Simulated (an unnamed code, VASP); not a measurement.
# Si53WC54 (W_Si) in two plane-wave programs

One calculation is typed for both programs; each brings its own data sets. How far apart do they land? The cell is taken from a series of runs on this material, whose earlier steps may have relaxed, scaled, displaced or heated it; both programs get it as it stands.

Calculated with the unnamed code; plane waves, with VASP 6.6.1 beside it; r2SCAN.

## 1. The starting structure

The cell holds 108 atoms: 53 Si, 54 C and 1 W. Its edges and angles: a = 9.236 Å, b = 9.236 Å, c = 15.108 Å, α = 90.0°, β = 90.0°, γ = 120.0°. It derives from SiC (SiC (P6_3mc)). Nearest the centre at fractional (0.667, 0.667, 0.500): W108 at 0.03 Å, C82 at 2.01 Å, C106 at 2.02 Å, C88 at 2.04 Å, C103 at 2.06 Å, Si47 at 3.08 Å, Si17 at 3.08 Å, Si27 at 3.10 Å. The cell carries charge −1.

## 2. The unnamed code: single point, r2SCAN

The unnamed code runs on its PAW soft_1 files.

With cell and atoms fixed, the geometry can't cause a difference; cores, projectors, grids and the points listed under the comparison can.

Input file input.yaml:

```yaml
crystal:
  checkpoint: "../qm1_M1.relax.run"
  host: checkpoint
total_charge: -1
basis:
  ecutwfc: 500
  xc_grid: 2
hamiltonian:
  xc: r2scan
  pseudopotentials: { kind: paw, paw: { folder: soft_1 } }
kpoints:
  mp_grid: { grid: [2, 2, 2], shift: [0.5, 0.5, 0.5] }
magnetization:
  spin_polarized: true
  initial_magnetization: 1
  spin_locking: { lock_magnetization: hard }
scf:
  occupations: { method: fermi_dirac, width: 0.01 }
  max_iter: 60
output:
  forces: true
  eigenvalues: true
  charged_corrections:
    epsilon: [7.09, 7.09, 7.35]
    static_epsilon: [10.43, 10.43, 10.95]
    defect_position: [0.666667, 0.666667, 0.499722]
  eigenstates: { localisation: true }
  populations: true
  efg: {}
checkpoint:
  read: "../qm1_M1.relax.run"
  write: "../qm1_M1.point.run"
  compress: false
  write_wavefunctions: false
  write_every: 100000
```

Started as:

```sh
> dft run input.yaml --threads 4 --pin off --max-ram 15073MiB --backend cpu --events-out ev --progress --plain --runs-dir out
```

Numbers of over 12 decimals in the logs are rounded to 6 here.

What it wrote:

```text
Warning: This run holds its total moment fixed (magnetization.spin_locking.lock_magnetization: hard) and mixes its density by anderson or broyden (scf.mixing.algorithm, typed or taken by auto). Slabs with a fixed moment have converged under broyden above another state at the same moment, at the default mixing steps and at smaller ones, and under scf.lower_state_search: standard, light or off a state that such a mixer [...]
crystal.checkpoint: the structure is that of <dir>, a `relax` run, at its step 7: its result, under r2scan at a charge of -1 e; 108 atoms read, 0 with a starting moment; crystal.structure_sha256 for this input is
W: output.efg is read without spin–orbit coupling, which moves field gradients at and beside such atoms by some per cent and up to a factor of two; PAW files take it under magnetization.noncollinear and magnetization.spin_orbit
Engine: dft, aarch64-unknown-linux-gnu
Pseudopotentials: kind: paw
Pseudopotential: Si, paw, valence charge 4, recommended cutoff 500 eV (meta_gga), soft_1/Si.paw
Pseudopotential: C, paw, valence charge 4, recommended cutoff 500 eV (meta_gga), soft_1/C.paw
Pseudopotential: W, paw, valence charge 14, recommended cutoff 500 eV (meta_gga), soft_1/W.paw
Functional definition: r2SCAN
  parameter k0 = 0.174
  parameter k1 = 0.065
  parameter a1 = 4.9479
  exchange = r2scan_x(k0 = k0, k1 = k1, a1 = a1)
  correlation = r2scan_c
Crystal: 108 atoms, lattice volume = 1116.095 Å³
Basis set: ecut = 500 eV, 28399 PW (Γ), exchange–correlation on 144×144×240 points (8 copies of the dense FFT grid, shifted against one another)
Bands: 330, of which v1, the nominal top of the filled ones, is band 222 counted from 1 (221 counted from 0)
Symmetry: 1 space group operations
Space group: P1 (ITA 1), of the structure as read, at distance tolerance 1.0e-4 Å
Magnetic group: BNS 1.1 (UNI 1), of the structure as read, at distance tolerance 1.0e-4 Å
k-points: 4 of 8 (time reversal used)
Non-local potential: Si, projectors of the file, l = 0: 2, l = 1: 2, l = 2: 1
Non-local potential: C, projectors of the file, l = 0: 2, l = 1: 2, l = 2: 1
Non-local potential: W, projectors of the file, l = 0: 3, l = 1: 2, l = 2: 2, l = 3: 1
PAW form: soft (Blöchl's): semilocal exchange-correlation on the pseudo side does not see the compensation charge
PAW frozen core: Si, regenerated for the run's functional (the file was generated under x = pbe(κ = 0.804, μ = 0.219515), c = pbe(β = 0.066725))
PAW frozen core: C, regenerated for the run's functional (the file was generated under x = pbe(κ = 0.804, μ = 0.219515), c = pbe(β = 0.066725))
PAW frozen core: W, regenerated for the run's functional (the file was generated under x = pbe(κ = 0.804, μ = 0.219515), c = pbe(β = 0.066725))
PAW one-centre angular grid: Si, 302 points (default); XC on 160 Gauss nodes
PAW one-centre angular grid: C, 302 points (default); XC on 219 of its mesh's 2255 points in the sphere
PAW one-centre angular grid: W, 590 points (default); XC on 160 Gauss nodes
Initial density: read from a saved state, or passed on in memory by an earlier SCF of this step, an earlier step, the calling program or the single point that the run made first
Stability of the state it starts from, as read at its close in the collinear treatment: not read, because the mixer in use, unlike msr1, does not test its closes by its own steps (another_mixer); its run was given moments
Starting moments: Σ|m| = 1 μB on 108 of 108 sites; this step starts from the density that it was given
Initial wavefunctions: pseudopotential atomic-orbital guess — the wavefunctions supplied were not used: k-point sampling differs
Functional: x = r2scan, c = r2scan; τ floored in thin density (d = 2e-4 eV/Å³)
iter 1 solved again at ethr=1.86e-5 eV; its pass at ethr=3.10e-3 eV (dr2=8.26e-2 eV) is discarded
SCF iter   1: F=—  HF=-57874.374419 eV  |F-HF|=—  |Δ(HF+E_count)|=         —  Δρ=1.60e-3 (↑1.58e-3 ↓1.60e-3)  dr2=7.98e-2  dr2_τ=1.29e-3  dr2_m=2.00e-3  M=1.000 μB ∫|m|=2.488 μB  β_m=1.20  ethr=1.86e-5  ⟨swp⟩=8.8  Hψ=19440  notcnv=0  defer=1
preconditioner: auto → Resta (q_TF=auto, 2.339 Å⁻¹)  ε∞=4.4  [insulator: Δε(μ)=0.077 eV  Ē_g=12.664 eV  σ=0.010 eV  W_gap=0.96  n_scr=244 (ndim 8)  ℏωp=23.2 eV  f_vac=0.000  D(μ)=1.39/eV (n_scr^D=2)  ε∞_Penn≈4.4]
spin=Collinear: Resta preconditioning applied to the charge; magnetization (m = ρ↑ − ρ↓) channel mixes plain (no charge-response kernel on spin).
[...]
k-point 3 ↓: bands = [... 218 lower, 9.2975, 9.4719, 12.0612, 12.1586, 12.4535, 12.5729, 12.7314, 12.8288, ... 104 higher]
--- Löwdin populations: 108 sites ---
  site symbol       q [e]    m [muB]
     0     Si      2.9397    -0.0058
     1     Si      2.9433    -0.0029
     2     Si      2.9547    -0.0151
     3     Si      2.9558    -0.0047
     4     Si      2.9690     0.0083
     5     Si      2.9536    -0.0026
     6      C      4.9906    -0.0024
     7      C      4.9885    -0.0014
     8      C      4.9741    -0.0008
     9      C      4.9775    -0.0003
    10      C      4.9789     0.0016
    11      C      4.9782    -0.0014
    12     Si      2.9399    -0.0059
    13     Si      2.9421    -0.0026
    14     Si      2.9582    -0.0162
    15     Si      2.9557    -0.0052
    16     Si      2.9601    -0.0102
    17     Si      2.9543    -0.0032
    18      C      4.9897    -0.0035
    19      C      4.9890    -0.0004
    20      C      4.9742     0.0004
    21      C      4.9762    -0.0031
    22      C      4.9811    -0.0095
    23      C      4.9784    -0.0009
[...]
100      W     13.0698     1.4502
   101     Si      2.9542    -0.0022
   102      C      4.9909    -0.0049
   103      C      4.9589    -0.0128
   104      C      4.9788    -0.0063
   105      C      4.9796     0.0085
   106      C      4.9228    -0.0220
   107      C      4.9793    -0.0021
  spilling = 0.010285 (of n_electrons = 443.000000)
```

Elapsed: 8.6 min, on 4 threads of Arm Neoverse V1, shared host; peak memory 9.3 GiB.

## 3. VASP: single point, r2SCAN

The same cell, functional, mesh and smearing now go to VASP, with its own data sets.

Lines of VASP's logs that name or quote its potential files are left out.

Input file INCAR:

```
SYSTEM = Si53WC54
PREC = Accurate
ENCUT = 580
EDIFF = 1E-06
NELM = 200
ISMEAR = -1
SIGMA = 0.01
LREAL = Auto
ALGO = Normal
METAGGA = R2SCAN
LASPH = .TRUE.
NELECT = 435
NBANDS = 293
ISPIN = 2
MAGMOM = -0 -0 -0 -0 0.01 -0 -0 -0 -0 -0 -0 -0 -0 -0 -0 -0 0.01 -0 -0 -0 -0 -0 -0 -0 -0 0.01 0 -0 0.01 -0 -0 0.01 0 -0 0.01 -0 -0 -0 -0 -0 0.01 -0 -0 -0 -0 -0 0.01 -0 -0 0.01 0 -0 -0 -0 -0 0 -0 0 -0 -0 -0 0 -0 -0 -0 -0 -0 -0 -0 -0 -0 0 0 -0 -0 -0 -0 -0 -0 -0 0.01 -0 -0 -0 -0 -0 0 -0.01 -0 -0 -0 0 -0 -0 -0 -0 -0 -0 -0 -0 -0 -0 0 -0 0.01 -0 -0 0.66
LMAXMIX = 4
LORBIT = 11
LWAVE = .FALSE.
LCHARG = .FALSE.
ISIF = 2
ISYM = 0
NUPDOWN = 1
GGA_COMPAT = .FALSE.
LMIXTAU = .TRUE.
```

Input file POSCAR:

```
Si53WC54
1.0
    9.2359949282      0.0000000000      0.0000000000
   -4.6179974641      7.9986062370      0.0000000000
    0.0000000000      0.0000000000     15.1078644027
Si C W
53 54 1
Direct
    0.1117560263      0.2218254050      0.8324307888
    0.2221268853      0.1124641162      0.3325337146
[... 2 atom lines left out ...]
    0.0031470623      0.0027951595      0.5000837499
[... 2 atom lines left out ...]
    0.2224478202      0.4460772068      0.3329492624
    0.2227998627      0.4450086081      0.6661525775
[... 7 atom lines left out ...]
    0.0013633444      0.6688253112      0.4993391581
[... 5 atom lines left out ...]
    0.3330095669      0.0014667454      0.4996623078
[... 2 atom lines left out ...]
    0.5549969408      0.4447535804      0.3305380865
    0.5549232656      0.4440372405      0.6675072043
[... 1 atom line left out ...]
    0.3315043095      0.3309202400      0.4999624911
[... 2 atom lines left out ...]
    0.5550116654      0.7797621216      0.3307475806
    0.5551521459      0.7793130617      0.6680488177
[... 1 atom line left out ...]
    0.3310660127      0.6686902678      0.4997983219
[... 2 atom lines left out ...]
    0.8886543731      0.1123398088      0.3329664071
    0.8890970051      0.1113240184      0.6661610179
[... 1 atom line left out ...]
    0.6657655477      0.0033381523      0.4998572529
[... 2 atom lines left out ...]
    0.8884324005      0.4462468305      0.3326881516
    0.8892779535      0.4447009565      0.6662515429
[... 1 atom line left out ...]
    0.6654675518      0.3327531082      0.4992846252
[... 2 atom lines left out ...]
    0.8898983483      0.7796580687      0.3306206852
    0.8899378983      0.7792752366      0.6674928724
[... 3 atom lines left out ...]
    0.9997851868      0.0016959222      0.3742067082
[... 2 atom lines left out ...]
    0.2223584985      0.1116697616      0.5417891943
[... 5 atom lines left out ...]
    0.2225254582      0.4452584297      0.5410035883
[... 2 atom lines left out ...]
    0.9999193932      0.6688624002      0.3738988956
    0.1126813223      0.8894146518      0.7092888113
[... 1 atom line left out ...]
    0.2219002738      0.7791178371      0.5417993356
[... 3 atom lines left out ...]
    0.4443375108      0.2211410026      0.7092604893
[... 1 atom line left out ...]
    0.5551925901      0.1122903687      0.5417761761
[... 2 atom lines left out ...]
    0.3331739480      0.3349755943      0.3741330899
    0.4444656878      0.5558880502      0.7085670629
    0.5545014028      0.4434111754      0.2058963224
    0.5473435565      0.4294481470      0.5446091469
[... 2 atom lines left out ...]
    0.3331247641      0.6688796264      0.3741647268
    0.4440315419      0.8897831382      0.7096992023
    0.5548037910      0.7795312525      0.2060508771
    0.5475750293      0.7871751378      0.5453627902
[... 2 atom lines left out ...]
    0.6659978081      0.0017720851      0.3741634316
[... 2 atom lines left out ...]
    0.8889780012      0.1118265028      0.5410178546
[... 2 atom lines left out ...]
    0.6659323011      0.3349289638      0.3738504646
    0.7784825106      0.5554696583      0.7083009289
[... 1 atom line left out ...]
    0.8888507488      0.4454132114      0.5412519065
[... 2 atom lines left out ...]
    0.6663694300      0.6682099333      0.3632319801
    0.7785646803      0.8900412400      0.7086805226
    0.8909857167      0.7798185927      0.2059405327
    0.9039569377      0.7866974899      0.5446865261
[... 1 atom line left out ...]
    0.6652718261      0.6680636741      0.4989138822
```

Input file KPOINTS:

```
Points of the shifted mesh
8
Reciprocal
 0.2500000000  0.2500000000  0.2500000000 1
 0.2500000000  0.2500000000  0.7500000000 1
 0.2500000000  0.7500000000  0.2500000000 1
 0.2500000000  0.7500000000  0.7500000000 1
 0.7500000000  0.2500000000  0.2500000000 1
 0.7500000000  0.2500000000  0.7500000000 1
 0.7500000000  0.7500000000  0.2500000000 1
 0.7500000000  0.7500000000  0.7500000000 1
```

The projector-augmented-wave data sets are Si, C and W (PBE family, release 64).

Started as:

```sh
> export OMP_NUM_THREADS=3
> mpirun -np 1 vasp_std
```

What it wrote:

```text
[banner, memory and clock lines left out]
running    1 mpi-ranks, on    1 nodes
[...]
Offloading initialized ...    1 GPUs detected
[...]
|                                                                             |
|               ----> ADVICE to this user running VASP <----                  |
|                                                                             |
|     You enforced a specific xc type in the INCAR file but a different       |
|     [... a line on the potential file left out ...]
|     I HOPE YOU KNOW WHAT YOU ARE DOING!                                     |
|                                                                             |

 LDA part: xc-table for (None), standard interpolation
 POSCAR, INCAR and KPOINTS ok, starting setup
[...]
entering main loop
       N       E                     dE             d eps       ncg     rms          rms(c)
DAV:   1     0.122980219189E+04    0.12298E+04   -0.21939E+05  9376   0.152E+03
DAV:   2    -0.105918322878E+04   -0.22890E+04   -0.21549E+04 11376   0.261E+02
DAV:   3    -0.123125575558E+04   -0.17207E+03   -0.16951E+03 11584   0.682E+01
DAV:   4    -0.123602570191E+04   -0.47699E+01   -0.47405E+01 11384   0.130E+01
DAV:   5    -0.123618957741E+04   -0.16388E+00   -0.16356E+00 11624   0.227E+00BRMIX: very serious problems
 the old and the new charge density differ
 old charge density:   434.00000 new  435.00000
    0.735E+01
DAV:   6    -0.107157763582E+04    0.16461E+03   -0.31702E+02 11560   0.235E+01    0.385E+01
DAV:   7    -0.107323051172E+04   -0.16529E+01   -0.83064E+01 12488   0.175E+01    0.264E+01
DAV:   8    -0.107084361015E+04    0.23869E+01   -0.22639E+01 11952   0.746E+00    0.104E+01
DAV:   9    -0.107122181645E+04   -0.37821E+00   -0.76086E+00 12056   0.499E+00    0.522E+00
[...]
DAV:  19    -0.107130912406E+04   -0.63992E-05   -0.14583E-05 11464   0.748E-03    0.763E-03
DAV:  20    -0.107130912579E+04   -0.17298E-05   -0.22747E-06  6856   0.323E-03    0.546E-03
DAV:  21    -0.107130912645E+04   -0.66021E-06   -0.12572E-06  6008   0.220E-03
   1 F= -.10713091E+04 E0= -.10713086E+04  d E =-.109436E-02  mag=     0.9999
```

Parts of OUTCAR (step 3):

```text
  FREE ENERGIE OF THE ION-ELECTRON SYSTEM (eV)
  ---------------------------------------------------
  free  energy   TOTEN  =     -1071.3091264470 eV

  energy  without entropy=    -1071.3080320839  energy(sigma->0) =    -1071.30857927

 magnetization (x)
# of ion       s       p       d       tot
------------------------------------------
    1       -0.000  -0.001   0.000  -0.001
    2       -0.001  -0.001   0.000  -0.001
    3        0.000  -0.004   0.000  -0.003
    4       -0.000  -0.001   0.000  -0.001
    5        0.005   0.008   0.000   0.012
    6       -0.000  -0.000   0.000  -0.000
    7       -0.000  -0.001   0.000  -0.001
    8       -0.001  -0.000   0.000  -0.001
    9       -0.000  -0.003   0.000  -0.003
   10       -0.000  -0.001   0.000  -0.001
   11       -0.000  -0.002   0.000  -0.003
   12       -0.000  -0.000   0.000  -0.000
   13       -0.000  -0.001   0.000  -0.001
[...]
--------------------------------------------------
tot          0.013   0.002   1.321   1.336
```

SCAN-type functionals tend to overstate the moments of itinerant magnets. The data set W keeps the semicore shell frozen, which is cheaper and a little less accurate.

## 4. Comparison

Known differences besides the potentials themselves: VASP starts from the moments at which the unnamed code ended; VASP keeps PBE cores, the unnamed code makes them for the functional; the cutoff is 500 eV in the unnamed code and 580 eV in VASP (PREC = Accurate, projectors in real space); site moments are counted in spheres of each program's own size. Total energies have different zeros and are not compared.

The two programs side by side:

| quantity | unnamed code | VASP | difference |
| --- | --- | --- | --- |
| total moment, fixed by the input (μB) | 1.00 | 1.00 | 0.00 |
| moment on W108 (μB) | 0.66 | 1.32 | -0.66 |

Forces on 9 of the 108 atoms, those with the largest forces and the largest differences (eV/Å; atoms numbered as in POSCAR):

| atom | unnamed code x, y, z | VASP x, y, z |
| --- | --- | --- |
| Si3 | 0.105, -0.045, 0.223 | 0.106, -0.046, 0.220 |
| Si17 | 0.166, -0.048, 0.184 | 0.150, -0.050, 0.187 |
| Si23 | 0.158, -0.113, 0.019 | 0.161, -0.115, 0.021 |
| Si27 | 0.181, -0.092, 0.075 | 0.184, -0.084, 0.061 |
| Si47 | 0.153, -0.119, 0.178 | 0.144, -0.105, 0.180 |
| Si51 | 0.168, -0.147, 0.094 | 0.160, -0.157, 0.079 |
| C82 | 0.049, 0.110, 0.056 | 0.052, 0.035, 0.087 |
| C88 | -0.081, 0.003, -0.171 | -0.147, 0.042, -0.140 |
| C106 | -0.021, -0.102, 0.011 | 0.045, -0.067, 0.042 |

The forces differ by 9.8 meV/Å r.m.s., which is 16.7 % of the r.m.s. force of 0.059 eV/Å (both taken over all components). The cell carries a charge of -1 e against a uniform background, so its pressure also hangs on how the neutralising background is counted, and in a defect's cell a gap may be the spacing between its levels. The total moments and the pattern agree; the site moments differ because the programs count them in spheres of different size.

## 5. Summary of results

| Item | Value |
| --- | --- |
| r.m.s. force difference (single point, r2SCAN) | 9.8 meV/Å |

**Reading.** The r.m.s. force difference is 9.8 meV/Å (single point, r2SCAN), within the 12 meV/Å picked in this series as the mark of a large difference. The data sets hold unlike numbers of valence electrons (443 in the unnamed code and 435 in VASP), so part of the differences may come from the potentials. How closely two codes agree says nothing of how well the functional describes the real material.

[Lines on the potential files, build, host, timing and source positions are cut from VASP's logs without a mark.]

[Logs are printed without paths, hosts, clocks, repeated set-up lines and the standing remarks that a program may print on its own settings, such as how far it seeks lower states.]

[Hosts, paths, dates, database ids (printed as entryN), source tags and the programs' standing remarks are cut or masked in the printed files.]

[VASP runs that did not converge can be left out without a line of their own.]
